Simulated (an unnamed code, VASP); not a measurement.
BP in VASP and in the unnamed code

```xyz
4
Lattice="3.3658 0.0000 0.0000 -1.6829 2.9149 0.0000 0.0000 0.0000 4.7469" Properties=species:S:1:pos:R:3 pbc="T T T"
B     1.6829    0.9716    2.3754
B     0.0000    1.9432    0.0019
P     1.6829    0.9716    4.1516
P     0.0000    1.9432    1.7781
```

Alike in both runs: task single point; functional PBE; k mesh 12 × 12 × 6; occupations gaussian, width 0.05 eV; no spin polarisation.

```csv
,VASP,unnamed code
version,VASP 6.6.1,unnamed code
potentials or method,"VASP PAW PBE potentials, release 64 (B, P)","scalar-relativistic, plane waves, PAW"
plane-wave cutoff (eV),520,420
valence electrons in the cell,16,16
```

The unnamed code gave:

| Quantity | Value |
| --- | --- |
| gap on the k mesh at the Fermi level (eV) | none |
| pressure (GPa) | 9.4 |
| largest component of the traceless stress (GPa) | 59.64 |
| rms of the force components (eV/Å) | 1.423 |

Task: Estimate VASP's values.

Result: gap on the k mesh at the Fermi level (eV): none; pressure (GPa): 9.2; largest component of the traceless stress (GPa): 59.65; rms of the force components (eV/Å): 1.414.

Atom by atom the forces differ by 0.009 eV/Å (rms over components). A gap of «none» marks a metal or a gap that the smearing closes.

Caveats: forces of over 1 eV/Å show positions far from the minimum, so gaps and moduli don't describe the material at rest.
